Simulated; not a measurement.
**Moments of TaV$_{2}$ against volume**

All numbers below come from DFT PBE, scalar-relativistic, plane waves, PAW.

```xyz
6
Lattice="0.0000 3.6502 3.6502 3.6502 0.0000 3.6502 3.6502 3.6502 0.0000" Properties=species:S:1:pos:R:3 pbc="T T T"
Ta    3.6502    3.6502    3.6502
Ta    5.4753    5.4753    5.4753
V     0.9126    0.9126    0.9126
V     0.9126    2.7377    2.7377
V     2.7377    2.7377    0.9126
V     2.7377    0.9126    2.7377
```

The plane-wave cutoff is 420 eV. The Γ-centred k-mesh is 8×8×8, the occupation rule is Gaussian smearing, 0.1 eV and the list of starting moments (μB, in atom order) is 0 0 3.5 3.5 3.5 3.5. The check for lower electronic states after the SCF is off.

The cell is scaled evenly at fixed fractional positions, V₀ being the volume of the cell shown; start: large parallel starting moments. The states are those that the runs reached from these starts; a lower one can exist. Energies are extrapolated to zero smearing.

Site moments are spin moments in atom-centred spheres that scale with the neighbour distance.

| V/V₀ | E above lowest (meV/atom) | P (GPa) | cell moment (μB) | site moments (μB) |
| --- | --- | --- | --- | --- |
| 1.000 | 0.0 | -11.9 | 0.00 | none over 0.05 |
| 1.057 | ? | ? | ? | ? |
| 1.132 | 262.8 | -25.7 | 0.00 | none over 0.05 |
| 1.226 | 531.9 | -30.5 | 1.20 | Ta -0.12 (×2), V +0.32 (×4) |

(1) Fill in the withheld rows.

## Answers

(1) The withheld rows:

| V/V₀ | E above lowest (meV/atom) | P (GPa) | cell moment (μB) | site moments (μB) |
| --- | --- | --- | --- | --- |
| 1.057 | 89.7 | -19.0 | 0.00 | none over 0.05 |

Cost: 4 runs of about 2.2 core-minutes in all, on AMD EPYC 7R13 Processor (Zen 3) (shared hosts).